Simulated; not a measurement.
Theory: DFT r2SCAN, scalar-relativistic, plane waves, PAW.

Structure of Zr$_{2}$O:

```
Zr O
1.0
     5.65309    0.00000    0.00000
    -2.82655    4.89572    0.00000
     0.00000    0.00000   10.42019
Zr O
12 6
Direct
  0.33416 0.32436 0.87114
  0.33371 0.33376 0.37415
  0.33371 0.99995 0.62585
  0.33416 0.00979 0.12886
  0.66624 0.99995 0.37415
  0.67564 0.00979 0.87114
  0.66624 0.66629 0.62585
  0.67564 0.66584 0.12886
  0.00005 0.33376 0.62585
  0.99021 0.32436 0.12886
  0.99021 0.66584 0.87114
  0.00005 0.66629 0.37415
  0.66667 0.33333 0.74248
  0.66667 0.33333 0.25752
  0.66667 0.33333 0.00000
  0.33333 0.66667 0.50000
  0.00000 0.00000 0.50000
  0.00000 0.00000 0.00000
```

Cutoff 500 eV; k points 6×6×4 on the computed 18-atom cell (Γ-centred); Gaussian smearing, width 0.10 eV; no spin polarisation.

Levels along Γ–M–K–Γ–A–L–H–A | L–M | H–K–H2, in eV from the Fermi level, sorted by energy at each point. Points in fractions of the primitive reciprocal vectors: Γ (0.000 0.000 0.000), M (0.500 0.000 0.000), K (0.333 0.333 0.000), A (0.000 0.000 0.500), L (0.500 0.000 0.500), H (0.333 0.333 0.500), H2 (0.333 0.333 -0.500).
```
point k (1/Å, with 2π) band 87  band 88  band 89  band 90  band 91  band 92  band 93
    Γ             0.000    -0.49    -0.49    -0.35    -0.35     0.07     0.07     0.37
    -             0.128    -0.49    -0.46    -0.41    -0.31     0.03     0.05     0.39
    -             0.257    -0.61    -0.54    -0.36    -0.34     0.04     0.06     0.46
    -             0.385    -0.81    -0.54    -0.50    -0.42     0.12     0.24     0.63
    -             0.513    -0.93    -0.63    -0.49    -0.48     0.17     0.36     0.82
    M             0.642    -0.97    -0.65    -0.53    -0.46     0.19     0.42     0.75
    -             0.716    -0.96    -0.67    -0.55    -0.48     0.18     0.41     0.72
    -             0.790    -0.92    -0.72    -0.59    -0.55     0.15     0.41     0.69
    -             0.864    -0.86    -0.78    -0.67    -0.58     0.13     0.42     0.68
    -             0.938    -0.86    -0.80    -0.73    -0.61     0.11     0.43     0.67
    K             1.012    -0.88    -0.81    -0.72    -0.64     0.10     0.44     0.67
    -             1.160    -0.85    -0.77    -0.71    -0.58     0.13     0.40     0.70
    -             1.309    -0.82    -0.70    -0.55    -0.47     0.13     0.30     0.72
    -             1.457    -0.64    -0.60    -0.38    -0.35     0.03     0.14     0.48
    -             1.605    -0.52    -0.45    -0.41    -0.31     0.01     0.06     0.39
    Γ             1.753    -0.49    -0.49    -0.35    -0.35     0.07     0.07     0.37
    -             1.813    -0.51    -0.50    -0.33    -0.27     0.06     0.09     0.35
    -             1.874    -0.57    -0.53    -0.27    -0.16     0.06     0.13     0.33
    -             1.934    -0.66    -0.55    -0.20    -0.05     0.05     0.15     0.30
    -             1.994    -0.65    -0.58    -0.12     0.01     0.04     0.14     0.28
    A             2.055    -0.64    -0.60    -0.04    -0.04     0.11     0.11     0.27
    -             2.183    -0.70    -0.69    -0.05    -0.01     0.12     0.16     0.28
    -             2.311    -0.85    -0.74    -0.15     0.10     0.20     0.24     0.38
    -             2.440    -0.93    -0.74    -0.28     0.22     0.23     0.28     0.60
    -             2.568    -1.01    -0.71    -0.38     0.20     0.28     0.38     0.69
    L             2.696    -1.01    -0.70    -0.40     0.17     0.30     0.42     0.71
    -             2.770    -0.97    -0.69    -0.41     0.12     0.24     0.45     0.69
    -             2.845    -0.90    -0.67    -0.42     0.02     0.09     0.45     0.75
    -             2.919    -0.84    -0.64    -0.44    -0.12     0.01     0.38     0.80
    -             2.993    -0.80    -0.62    -0.44    -0.27    -0.03     0.33     0.78
    H             3.067    -0.78    -0.62    -0.40    -0.36    -0.04     0.31     0.77
    -             3.215    -0.83    -0.61    -0.48    -0.16     0.00     0.39     0.77
    -             3.363    -0.86    -0.62    -0.45     0.08     0.09     0.54     0.59
    -             3.511    -0.84    -0.75    -0.24     0.11     0.23     0.29     0.43
    -             3.660    -0.74    -0.69    -0.07     0.02     0.12     0.19     0.28
    A             3.808    -0.64    -0.60    -0.04    -0.04     0.11     0.11     0.27
    L             3.808    -1.01    -0.70    -0.40     0.17     0.30     0.42     0.71
    -             3.868    -0.98    -0.70    -0.41     0.06     0.37     0.40     0.71
    -             3.928    -0.96    -0.70    -0.42    -0.12     0.29     0.47     0.74
    -             3.989    -0.96    -0.69    -0.44    -0.29     0.22     0.49     0.72
    -             4.049    -0.98    -0.68    -0.46    -0.44     0.19     0.45     0.73
    M             4.109    -0.97    -0.65    -0.53    -0.46     0.19     0.42     0.75
    H             4.109    -0.78    -0.62    -0.40    -0.36    -0.04     0.31     0.77
    -             4.170    -0.77    -0.65    -0.43    -0.42    -0.20     0.29     0.84
    -             4.230    -0.76    -0.72    -0.53    -0.50    -0.25     0.34     0.81
    -             4.290    -0.89    -0.77    -0.59    -0.59    -0.18     0.44     0.68
    -             4.351    -0.93    -0.82    -0.66    -0.62    -0.06     0.54     0.56
    K             4.411    -0.88    -0.81    -0.72    -0.64     0.10     0.44     0.67
    -             4.471    -0.87    -0.77    -0.66    -0.64     0.28     0.40     0.74
    -             4.531    -0.80    -0.71    -0.61    -0.55     0.40     0.43     0.71
    -             4.592    -0.81    -0.64    -0.51    -0.46     0.34     0.53     0.58
    -             4.652    -0.80    -0.62    -0.41    -0.40     0.15     0.43     0.66
   H2             4.712    -0.78    -0.62    -0.40    -0.36    -0.04     0.31     0.77
```

Cost: 1 run of about 7.9 core-minutes, on Oxide Virtual Turin-like Processor (Zen 5) (shared hosts).